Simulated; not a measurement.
This input for Gd2InGe2 was spoiled on purpose:

```yaml
crystal:
  lattice:
    - [7.5059073989, 0.0, 0.0]
    - [0.0, 7.5059073989, 0.0]
    - [0.0, 0.0, 4.2308434506]
  atoms:
    - { symbol: Gd, position: [0.1786311939, 0.6786311939, 0.5], spin: 7.0 }
    - { symbol: Gd, position: [0.3213688061, 0.1786311939, 0.5], spin: 7.0 }
    - { symbol: Gd, position: [0.8213688061, 0.3213688061, 0.5], spin: 7.0 }
    - { symbol: Gd, position: [0.6786311939, 0.8213688061, 0.5], spin: 7.0 }
    - { symbol: In, position: [0.0, 0.0, 0.0] }
    - { symbol: In, position: [0.5, 0.5, 0.0] }
    - { symbol: Ge, position: [0.3804215834, 0.8804215834, 0.0] }
    - { symbol: Ge, position: [0.1195784166, 0.3804215834, 0.0] }
    - { symbol: Ge, position: [0.6195784166, 0.1195784166, 0.0] }
    - { symbol: Ge, position: [0.8804215834, 0.6195784166, 0.0] }
basis:
  ecutwfc: 420
  ecutrho_ratio: 4
kpoints:
  mp_grid: { grid: [4, 4, 6] }
hamiltonian:
  xc: pbe
scf:
  occupations: { method: gaussian, width: 0.05 }
  max_iter: 80
output:
  forces: true
  stress: true
magnetization:
  spin-polarized: true
```

Launched as:
```sh
dft run input.yaml --threads 4 --pin off --max-ram 8192MiB --backend cpu --events-out ev --progress --plain --runs-dir out
```

Problem. What is wrong with it?

Solution. A misspelt key. Against the sound input: magnetization.spin_polarized: "spin_polarized" → "spin-polarized" (the cap on iterations is only a precaution).

What the program printed:

```
Error: YAML parse error: error: line 31 column 3: unknown field `spin-polarized`, expected one of spin_polarized, noncollinear, spin_orbit, initial_magnetization, per_species, retry_lost_moments, magnetic_field, spin_locking, spin_spiral
  --> <input>:31:3
   |
```

The input was refused before any iteration. It ran for 0.05 s on 4 threads of AMD EPYC 7R43 64-Core Processor (Zen 3), on a shared host, peak memory 0.028 GiB. The run before the change (PBE, 420 eV, 4×4×6 mesh) gave:

```tsv
run	P (GPa)	gap on the mesh (eV)	cell moment (μB)	largest force component (eV/Å)
sound	0.0	metal	28.09	0.004
```

The chain of runs began from a measured cell (COD), expanded in volume.

Of that run: Without a U the 4f levels of Gd lie too near the Fermi level, so their share of the states there, and what hangs on it, is overstated. The run wasn't fully tested for a lower electronic state.
